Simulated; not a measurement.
**P2HNF4: what each run costs**

Cell: 32 atoms, space group P2_1/c, a = 8.690 Å, b = 4.720 Å, c = 13.825 Å, α = 90.00°, β = 120.16°, γ = 90.00°.

All runs are DFT with the program on 1 thread of Intel Xeon Platinum 8259CL CPU @ 2.50GHz (Skylake/Cascade Lake) (x86_64; 16 cores open to the job, memory cap 3.0 GiB, no GPU), a shared host.

Problem. Rank the runs by wall time, shortest first.
A. single point, PBE, 420 eV, 3×5×2 k-points, smearing 0.02 eV
B. relaxation of the ions, PBE, 420 eV, 3×5×2 k-points, smearing 0.02 eV
C. single point at relaxed positions, r2SCAN, 500 eV, 3×5×2 k-points, smearing 0.02 eV

Solution. A (63 s, 1.1 GiB), C (2.2 min, 2.1 GiB), B (6.3 min, 1.2 GiB).
